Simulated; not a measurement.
The system is BN.

```
N B
1.0
     4.88009    0.00000    0.00000
     0.00000    2.59146    0.00000
     0.00000    0.00000    4.29205
N B
4 4
Direct
  0.32113 0.75000 0.10649
  0.67887 0.25000 0.89351
  0.17887 0.25000 0.60649
  0.82113 0.75000 0.39351
  0.34041 0.25000 0.90710
  0.15959 0.75000 0.40710
  0.84041 0.25000 0.59290
  0.65959 0.75000 0.09290
```

Measurements of this composition are mostly on another form, of space group No. 194.

Base run:

| Quantity | Value |
| --- | --- |
| Program | unnamed code |
| Functional | PBEsol |
| Potentials or basis | all-electron LAPW, scalar-relativistic |
| Cutoff | 438 eV (chosen from the basis error) |
| Basis error allowed | 0.002 eV/atom |
| k mesh | 6 × 10 × 6 |
| Occupations | fermi-dirac, width 0.05 eV |
| Spin | no spin polarisation |

Its results: band gap on the k mesh 5.53 eV, indirect (least direct gap 6.13 eV); pressure -4.8 GPa; largest force 0.058 eV/Å.

**Question.** The run is repeated on the same cell with these changes: functional from PBEsol to r2SCAN. What comes out?

**Answer.** Band gap on the k mesh 6.18 eV, indirect (least direct gap 6.82 eV); pressure -4.7 GPa; largest force 0.080 eV/Å.

r2SCAN gives the wider gap, since meta-GGAs in the generalised Kohn-Sham scheme recover part of the derivative discontinuity.

A k mesh can miss the band edges.

Wall time of the runs with 8 atoms in the input: PBEsol band structure, 93 s; r2SCAN band structure, 1.7 min. They ran on 4 threads of Intel Xeon at 2.5 GHz (Skylake/Cascade Lake). Each time covers all that its run computed. The hosts were shared, so the times are rough. The program was a development build.
